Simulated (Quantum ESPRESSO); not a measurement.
**GaAs under changes of volume**

One of the cells (19.367 Å³/atom); the others are scaled copies at fixed shape and fractional positions:

```
CELL_PARAMETERS angstrom
-2.47805 2.63170 1.48483
2.47805 -2.63170 1.48483
2.47805 2.63170 -1.48483
ATOMIC_POSITIONS crystal
As 0.95242 0.95242 0.00000
Ga 0.60206 0.10206 0.50000
```

Measurements of this composition are mostly on another form, of space group No. 216.

| Item | Value |
| --- | --- |
| Program | Quantum ESPRESSO 7.5 |
| Functional | PBEsol |
| Potentials or basis | GBRV 1.5 PBEsol |
| Cutoff | 762 eV |
| Density cutoff | 6095 eV |
| k mesh | 10 × 10 × 10 |
| Occupations | fermi-dirac, width 0.05 eV |
| Spin | no spin polarisation |

```csv
volume (Å³/atom),energy over the lowest point (meV/atom),pressure (GPa)
18.205,0.00,0.6
18.592,0.39,-1.0
18.979,4.32,-2.4
19.367,11.46,-3.7
19.754,?,?
20.141,34.09,-5.7
20.529,48.97,-6.7
```

Question: What does the run at 19.754 Å³/atom give?

Answer: Energy over the lowest point 21.49 meV/atom; pressure -4.7 GPa.

Worked out: A Birch-Murnaghan fit of order 3 (a polynomial in V^(-2/3)) to the other rows has its minimum at 18.36 Å³/atom with B0 = V·E''(V) = 75 GPa and B' = 4.3 at fixed shape and positions, which overstates the stiffness. It gives 21.49 meV/atom at 19.754 Å³/atom, against the run's 21.49, and -dE/dV = -4.7 GPa, against -4.7.

Energies are extrapolated to zero smearing.

Time and hardware: 7 timed runs behind this (PBEsol single point; inputs of 2 atoms) needed 30 to 34 s of wall time each (median 30 s), on 2 MPI ranks of AMD EPYC 9R45 (Zen 5). Launch command: `OMP_NUM_THREADS=1 mpirun -n 2 pw.x -nk 2 -in pw.in > pw.out`. The hosts were shared, so the times are rough.
